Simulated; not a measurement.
Theory: DFT PBE, scalar-relativistic, plane waves, PAW.

Settings: cutoff 420 eV, Γ-centred mesh 15×15×15 on the computed 2-atom cell, Gaussian smearing of 0.10 eV; no spin polarisation.

Structure with the computed forces (eV/Å) in the last three columns:

```xyz
2
Lattice="1.8426 1.0638 3.3263 -1.8426 1.0638 3.3263 0.0000 -2.1277 3.3263" Properties=species:S:1:pos:R:3:forces:R:3 pbc="T T T" pressure_GPa=7.73
P     0.0000    0.0000    7.7089   -2.4700    1.3570   -1.8740
As   -0.3344    0.1580    2.2082    2.4700   -1.3570    1.8740
```

Stress tensor (GPa, compression positive):

```
11.83 -5.93 10.47
-5.93  5.02 -5.67
10.47 -5.67  6.35
```

The PBE single point behind this (2 atoms in its input) took 71 s on one thread (processor not recorded). The program was a development build.
